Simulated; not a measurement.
Crystal: Ac.

```
CELL_PARAMETERS angstrom
0.00000 2.65550 2.65550
2.65550 0.00000 2.65550
2.65550 2.65550 0.00000
ATOMIC_POSITIONS crystal
Ac 0.00000 0.00000 0.00000
```

Base run:

- Program: an electronic-structure code
- Functional: BLYP
- Potentials or basis: built-in PAW earlier set
- Cutoff: 590 eV (not typed: the program's choice for these potentials)
- k mesh: 9 × 9 × 9
- Occupations: fermi-dirac, width 0.05 eV
- Spin: no spin polarisation

Its results: band gap on the k mesh none (metal or under the smearing width); pressure 9.5 GPa.

**Question.** The run is repeated on the same cell with these changes: functional from BLYP to PBE. What comes out?

**Answer.** Band gap on the k mesh none (metal or under the smearing width); pressure 6.3 GPa.

PBE binds more tightly than BLYP, so the same cell stands under less pressure.

Caveats: spin-orbit coupling is left out, which moves the levels of the heavy elements; the PAW data sets come from PBE, with cores solved anew for the run's functional, which leaves a small shift of forces and pressure (some runs).

Of two timed runs behind this, the shorter took 0.91 s of wall time and the longer 0.99 s, on 2 threads of AMD EPYC 9R45 (Zen 5). Of these: BLYP band structure, 0.99 s. The hosts were shared with other jobs. The program was a development build.
